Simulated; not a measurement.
# What moves the field gradients of ZrO2?

Cell of run 1: a COD entry, atoms as given.

Space group P2_1/c (No. 14); a = 5.1450, b = 5.2075, c = 5.3107 Å, β = 99.23°.

```
site  Wyckoff  site symmetry       x       y       z
  Zr       4e              1  0.2758  0.0411  0.2082
  O5       4e              1  0.0703  0.3359  0.3406
  O9       4e              1  0.4423  0.7549  0.4789
```

One atom of each set is listed.

Relaxed positions (PBE, cell held):

Zr (0.2767, 0.0421, 0.2096)
O5 (0.0712, 0.3377, 0.3399)
O9 (0.4479, 0.7578, 0.4795)

All runs are DFT with the program (plane waves and PAW, scalar-relativistic unless spin–orbit coupling is named, Γ-centred meshes, Fermi–Dirac smearing where given) in this cell.

Run 1: PBE, gradients read without the response of the cores, atoms as given; 420 eV, 4×4×4 k-points, smearing 0.02 eV.
Run 2: PBE, gradients read without the response of the cores, atoms relaxed; 420 eV, 4×4×4 k-points, smearing 0.02 eV.
Run 3: r2SCAN, gradients read without the response of the cores, at the relaxed atoms; 500 eV, 4×4×4 k-points, smearing 0.02 eV.

(1) What does each run give, and what moves the gradients most?

Answers

(1) 

```csv
run,Zr V_zz (η),O5 V_zz (η),O9 V_zz (η)
1,5.07 (0.41),1.14 (0.84),1.06 (0.94)
2,5.52 (0.12),1.11 (0.81),1.13 (0.81)
3,5.54 (0.12),1.08 (0.87),1.17 (0.83)
```

V_zz in 10²¹ V/m². Against run 1, the gradient tensors on these sites move by at most 1.28 in run 2 (Zr), 1.25 in run 3 (Zr). Taken one at a time, the positions of the atoms (as given or relaxed) move the tensors on these sites by up to 1.28 (largest principal value of the change, on Zr), the functional (r2SCAN with its higher cutoff) by 0.09 (O9).

Without spin–orbit coupling (the program notes it for Zr) the gradients can shift by some per cent, and by up to a factor of two, as the program warns. In run 1 the atoms aren't at the calculated equilibrium (largest force 0.35 eV/Å).

Timing: 3 timed runs behind this (inputs of 12 atoms) took 14 to 46 s of wall time each, on one thread of Intel Xeon Platinum 8488C (Sapphire Rapids). Launch command: `dft run input.yaml --threads 1 --pin off --max-ram 3072MiB --backend cpu --events-out ev --progress --plain --runs-dir out`. The hosts were shared with other jobs. The program was a development build.
